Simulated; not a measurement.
A relaxation computed with an electronic-structure code, from input to last step.

```yaml
crystal:
  lattice:
    - [6.0000638652, 0.0, 0.0]
    - [0.0, 6.3189144413, 0.0]
    - [0.0, 0.0, 4.0436420522]
  atoms:
    - { symbol: Ca, position: [0.0, 0.0, 0.0] }
    - { symbol: Ca, position: [0.5, 0.5, 0.5] }
    - { symbol: Cl, position: [0.2539589714, 0.3480427517, 0.0] }
    - { symbol: Cl, position: [0.7460410286, 0.6519572483, 0.0] }
    - { symbol: Cl, position: [0.7539589714, 0.1519572483, 0.5] }
    - { symbol: Cl, position: [0.2460410286, 0.8480427517, 0.5] }
basis:
  ecutwfc: 500
kpoints:
  mp_grid: { grid: [4, 4, 6] }
hamiltonian:
  xc: r2scan
scf:
  occupations: { method: gaussian, width: 0.02 }
output:
  forces: true
  stress: true
  eigenvalues: true
relax:
  adjacent_minimum: "off"
  f_tol: 0.01
  max_steps: 30
  cell: { stress_tol: 0.1, fix: [volume] }
```

```bash
dft run input.yaml --threads 1 --pin off --max-ram 2560MiB --backend cpu --events-out ev --progress --plain --runs-dir out
```

Computed with DFT r2SCAN, scalar-relativistic, plane waves, PAW.

The volume is held at 0.91 times that of the relaxed cell.

Of 4 frames 3 are shown, positions in Å and forces in eV/Å; the SCF threshold varies from step to step. Steps run on the plane waves of an earlier cell, with a Pulay correction in the pressure. The basis is chosen afresh for the last frame, the zero of the energies, and at times for earlier ones too; energy and pressure can step there, also at an unchanged geometry. Where two frames share a geometry here, they differ by under 2 meV/atom and 0.3 GPa.

```xyz
6
Lattice="6.0001 0.0000 0.0000 0.0000 6.3189 0.0000 0.0000 0.0000 4.0436" Properties=species:S:1:pos:R:3:forces:R:3 pbc="T T T" step=1 free_energy_over_end_meV_per_atom=0.64 pressure_GPa=3.42
Ca    0.0000    0.0000    0.0000    0.0000    0.0000    0.0000
Ca    3.0000    3.1595    2.0218    0.0000    0.0000    0.0000
Cl    1.5238    2.1993    0.0000   -0.0535    0.0059    0.0000
Cl    4.4763    4.1197    0.0000    0.0535   -0.0059    0.0000
Cl    4.5238    0.9602    2.0218   -0.0535   -0.0059    0.0000
Cl    1.4763    5.3587    2.0218    0.0535    0.0059    0.0000
6
Lattice="5.9936 0.0000 0.0000 0.0000 6.3339 0.0000 0.0000 0.0000 4.0384" Properties=species:S:1:pos:R:3:forces:R:3 pbc="T T T" step=2 free_energy_over_end_meV_per_atom=0.06 pressure_GPa=3.10
Ca    0.0000    0.0000    0.0000    0.0000    0.0000    0.0000
Ca    2.9968    3.1670    2.0192    0.0000    0.0000    0.0000
Cl    1.4844    2.2282    0.0000    0.0302    0.0221    0.0000
Cl    4.5091    4.1057    0.0000   -0.0302   -0.0221    0.0000
Cl    4.4812    0.9388    2.0192    0.0302   -0.0221    0.0000
Cl    1.5124    5.3952    2.0192   -0.0302    0.0221    0.0000
6
Lattice="5.9957 0.0000 0.0000 0.0000 6.3306 0.0000 0.0000 0.0000 4.0391" Properties=species:S:1:pos:R:3:forces:R:3 pbc="T T T" step=4 free_energy_over_end_meV_per_atom=0.00 pressure_GPa=3.15
Ca    0.0000    0.0000    0.0000    0.0000    0.0000    0.0000
Ca    2.9979    3.1653    2.0196    0.0000    0.0000    0.0000
Cl    1.4915    2.2268    0.0000    0.0040    0.0067    0.0000
Cl    4.5042    4.1038    0.0000   -0.0040   -0.0067    0.0000
Cl    4.4893    0.9385    2.0196    0.0040   -0.0067    0.0000
Cl    1.5064    5.3921    2.0196   -0.0040    0.0067    0.0000
```

The run took 98 s on 1 thread of Arm Neoverse V1, on a shared host, peak memory 0.76 GiB.